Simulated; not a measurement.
WS2 (P-6m2), symmetry broken, then relaxed

Theory: DFT PBEsol, scalar-relativistic, plane waves, PAW. Cutoff 420 eV, Γ-centred 12×12×2 k-points, Gaussian smearing of 0.05 eV. Spin–orbit coupling is left out, which can shift energies with elements as heavy as these. No spin polarisation. Energies are free energies at this smearing, counted from the undisturbed cell; pressure is positive in compression.

Reference structure (relaxed at this level; this form isn't the usual structure):

```yaml
crystal:
  lattice:
    - [3.14578, 0.00000, 0.00000]
    - [-1.57289, 2.72432, 0.00000]
    - [0.00000, 0.00000, 16.95342]
  atoms:
    - { symbol: W, position: [0.33333, 0.66667, 0.00000] }
    - { symbol: S, position: [0.66667, 0.33333, 0.90758] }
    - { symbol: S, position: [0.66667, 0.33333, 0.09242] }
```

The cell holds layers and no dispersion correction was added, so their binding is poorly described.

The atoms are displaced (Å, in the unstrained cell):

```csv
atom,ux,uy,uz
W1,0.103,-0.114,-0.067
S2,-0.025,-0.092,0.149
S3,-0.078,0.206,-0.082
```

The cell is strained by (0.0039, -0.0059, 0.0577, -0.0078, 0.0003, -0.0652) (xx, yy, zz, yz, xz, xy; engineering shear). Cell and atoms are then relaxed.

Question: Does the relaxation return to the undisturbed structure?

Answer: No. It ends 0.0 meV/atom above it, nearly level but in another symmetry or volume. The disturbance itself cost 295.7 meV/atom. The final space group reads Cm (tolerance 0.05 Å) and the volume changes by 5.95 %.

Final structure:

```xyz
3
Lattice="3.1462 0.0003 0.0101 -1.5729 2.7239 -0.0471 0.0484 -0.2728 17.9667" Properties=species:S:1:pos:R:3 pbc="T T T"
W     0.0485    1.5432   17.9387
S     1.6266    0.6111   16.3911
S     1.5681    0.9324    1.5577
```

The relaxation, step by step (energy from the first step; small jumps at an unchanged geometry come where the plane waves are selected anew for the new cell):

| step | ΔE (meV/atom) | largest force component (eV/Å) | pressure (GPa) |
| --- | --- | --- | --- |
| 1 | 0.0 | 2.885 | 3.04 |
| 2 | -281.2 | 0.893 | 0.16 |
| 3 | -295.5 | 0.018 | 0.05 |
| 4 | -295.7 | 0.003 | -0.01 |
| 5 | -295.7 | 0.003 | -0.01 |

Wall time of the runs with 3 atoms in the input, where recorded: PBEsol single point (2 runs), 9.4 to 28 s each; PBEsol cell relaxation, 3.1 min. They ran on one thread of Arm Neoverse V2. Launch command: `dft run input.yaml --threads 1 --pin off --max-ram 2560MiB --backend cpu --events-out ev --progress --plain --runs-dir out`. This isn't a like-for-like benchmark. The hosts were shared, and the program was a development build.
